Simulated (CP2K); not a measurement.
Crystal: ZrO2.

```
Zr O
1.0
     6.05305    0.00000    0.00000
     3.38962    5.01497    0.00000
    -4.72134   -2.50748    2.83918
Zr O
2 4
Direct
  0.75000 0.25000 0.50000
  0.00000 0.00000 0.00000
  0.54839 0.04839 0.50000
  0.95161 0.45161 0.50000
  0.20161 0.20161 0.00000
  0.79839 0.79839 0.00000
```

Measurements of this composition are mostly on another form, of space group No. 14.

Base run:

* Program: CP2K 2026.2
* Functional: PBEsol
* Potentials or basis: GTH_POTENTIALS Zr GTH-PBE-q12, O GTH-PBE-q6; DZVP-MOLOPT-SR-GTH basis
* Density cutoff: 8163 eV
* k mesh: 7 × 7 × 7
* Occupations: fermi-dirac, width 0.05 eV
* Spin: no spin polarisation
* Hubbard terms: Zr d U = 2.0 eV

Its results: band gap on the k mesh 4.27 eV, indirect (least direct gap 4.52 eV); largest force 0.162 eV/Å.

Problem. The run is repeated on the same cell with these changes: hubbard terms from Zr d U = 2.0 eV to Zr d U = 8.0 eV. What comes out?

Solution. Band gap on the k mesh 5.31 eV, indirect (least direct gap 5.61 eV); largest force 0.232 eV/Å.

Caveats: this program's U acts on Mulliken populations of all basis functions of the shell, so it isn't the U of plane-wave codes; energies scatter by some meV and the pressure isn't listed; the potentials were made for another functional, which shifts forces and pressure; an odd mesh through Γ misses points on the zone boundary, where band edges often lie; the basis of atomic orbitals isn't converged, which shifts pressures, moduli and gaps.

Timing: two timed runs behind this (inputs of 6 atoms) needed 2.1 min of wall time each, on one thread of Arm Neoverse V2. Launch command: `OMP_NUM_THREADS=1 cp2k.psmp -i zro2_pdos.inp -o zro2_pdos.out`. The hosts were shared, so the times are rough.
